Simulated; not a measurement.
Fe:

```xyz
1
Lattice="0.0247 1.7403 1.7688 1.7694 0.0076 1.7859 1.7913 1.7793 -0.0143" Properties=species:S:1:pos:R:3 pbc="T T T"
Fe    0.0000    0.0000    0.0000
```

This isn't the form of Fe at room conditions, which is bcc.

The cell isn't the ideal one: cell sheared at random, sigma 0.01, atoms nudged by 0.01 Å.

Base run:

* Program: an electronic-structure code
* Functional: PBE
* Potentials or basis: built-in PAW
* Cutoff: 420 eV (not typed: the program's choice for these potentials)
* k mesh: 11 × 11 × 11
* Occupations: fermi-dirac, width 0.05 eV
* Spin: collinear spin, ferromagnetic start
* Starting moments: [0.8] μB
* Fixed moment: 0.8 μB

Its results: pressure -13.2 GPa; site moments Fe +0.81 μB.

Problem. The run is repeated on the same cell with these changes: fixed moment from 0.8 μB to 2.2 μB; moments at the start from [0.8] to [2.2]. What comes out?

Solution. Pressure 9.9 GPa; site moments Fe +2.22 μB.

Caveats: the total moment is fixed, so each spin has its own Fermi level; the thresholds are loose for stress.

Timing: of two timed runs behind this (PBE single point), the shorter took 3.2 s of wall time and the longer 4.5 s, on 2 threads of AMD EPYC 9B45 (Zen 5). The hosts were shared with other jobs. The program was a development build.
